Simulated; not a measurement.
Calculated 97Mo nuclear quadrupole resonance for Si3Mo5

Cell: a Materials Project structure (computed, not necessarily an observed phase).

Space group P6_3/mcm (No. 193); a = 7.3200, c = 5.0677 Å, γ = 120.00°.

| site | Wyckoff | site symmetry | x | y | z |
| --- | --- | --- | --- | --- | --- |
| Si | 6g | m2m | 0.3929 | 0.3929 | 0.7500 |
| Mo7 | 4d | 3.2 | 0.6667 | 0.3333 | 0.0000 |
| Mo11 | 6g | m2m | 0.7602 | 0.7602 | 0.7500 |

One atom of each set is listed.

Computed with an electronic-structure code: DFT, PBE, plane waves and PAW (field gradients read without the response of the frozen cores, which leaves them typically 4 to 6 % off), scalar-relativistic, 420 eV cutoff, Γ-centred 5×5×7 k-points, Fermi–Dirac smearing 0.05 eV.

97Mo: I = 5/2, Q = 255.0 mb (year-2017 value). Static lattice, zero field.

Sites with a gradient: Mo7 (4 atoms; 2 Mo at 2.53 Å, 6 Si at 2.59 Å); Mo11 (6 atoms; 5 Si at 2.51–2.77 Å, 10 Mo at 3.04–3.11 Å).

**Question.** The simulated spectrum has lines at 5.65, 5.75, 7.63, 11.5 MHz. Sort them into the sets that belong together, and say which site each set most likely comes from.

**Answer.** For I = 5/2 and η = 0 the lines are 3|C_Q|/20 and twice that; η pulls their ratio below 2. Mo7: 5.75, 11.5 MHz (|C_Q| = 38.4 MHz, η = 0.00). Mo11: 5.65, 7.63 MHz (|C_Q| = 27.2 MHz, η = 0.65).

The sites follow from the calculation. An axis of threefold or higher order runs through Mo7, so V_zz lies along it and η is zero.

The run finds no gap above 0.1 eV (a metal, or nearly one), so the gradients can move by 10 % or more with the k-mesh. Without spin–orbit coupling (the program notes it for Mo) the gradients can shift by some per cent, and by up to a factor of two, as the program warns.

Time and hardware: the run behind this (16 atoms in its input) took 21 s on one thread of AMD EPYC 9R14 (Zen 4), with a peak memory of 0.72 GiB. The command was `dft run input.yaml --threads 1 --pin off --max-ram 3072MiB --backend cpu --events-out ev --progress --plain --runs-dir out`. The host was shared with other jobs. The program was a development build.
